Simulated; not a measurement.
AlPO₄ — 27Al NMR of the central transition

Cell: a computed structure from the Materials Project (it need not be an observed phase), taken as it stands.

```
Al P O
1.0
     5.11334    0.00000    0.00000
    -2.55667    4.42829    0.00000
     0.00000    0.00000   11.25436
Al P O
3 3 12
Cartesian
  1.2783 2.2141 1.8757
  -1.2783 2.2141 9.3786
  2.5567 0.0000 5.6272
  2.5567 0.0000 0.0000
  1.2783 2.2141 7.5029
  -1.2783 2.2141 3.7515
  2.4726 2.5645 8.3738
  2.6408 2.5645 2.8806
  0.0841 1.8637 8.3738
  1.6561 0.8591 0.8709
  1.5720 1.0047 6.6320
  3.5413 1.0047 4.6223
  -0.0841 1.8637 2.8806
  -0.9847 3.4236 4.6223
  3.4573 0.8591 10.3835
  0.9847 3.4236 6.6320
  0.9006 3.5692 0.8709
  -0.9006 3.5692 10.3835
```

Atoms are numbered from 1 in the order listed; like atoms form one site, named after its first atom.

The numbers come from a DFT calculation (PBE, plane waves and PAW, scalar-relativistic, 420 eV cutoff, Γ-centred 5×5×2 k-points, Fermi–Dirac smearing 0.02 eV).

27Al has I = 5/2 and Q = 146.6 mb (Pyykkö 2018); at 11.7 T its Larmor frequency is ν₀ = 129.9 MHz. Only the quadrupole interaction is simulated: positions count from each site's isotropic chemical shift, and J coupling is left out, as are shift anisotropy and dipolar coupling, which fast spinning averages.

**Question.** Give C_Q, η, the quadrupolar product P_Q = |C_Q|(1 + η²/3)^½, the second-order isotropic shift and the breadth of the pattern (fast magic-angle spinning) for each Al site.

**Answer.** 

| site | first shell | C_Q (MHz) | η | P_Q (MHz) | δ_QIS (ppm) | breadth (kHz) |
| --- | --- | --- | --- | --- | --- | --- |
| Al | 4 O at 1.73 Å | 4.40 | 0.51 | 4.58 | -7.45 | 2.25 |

δ_QIS = −(ν_Q²/30ν₀²)[I(I+1) − 3/4](1 + η²/3) × 10⁶ ppm with ν_Q = 3|C_Q|/[2I(2I−1)]; it falls as 1/B₀² in ppm, and the breadth as 1/B₀ in kHz.

At this cell the PBE pressure is 6 GPa, so with PBE the cell would grow if it were relaxed. The entry's cell may itself be off. The largest force is 0.6 eV/Å, so the atoms aren't at the calculated equilibrium and relaxing them would move these values.

Hardware: 1 thread of AMD EPYC 9R14 (Zen 4) (x86_64; 16 cores open to the job, memory cap 2.5 GiB, no GPU), a shared host with a load of 0.3 a core. Wall time 11 s, CPU time 11 s, peak memory 0.55 GiB.
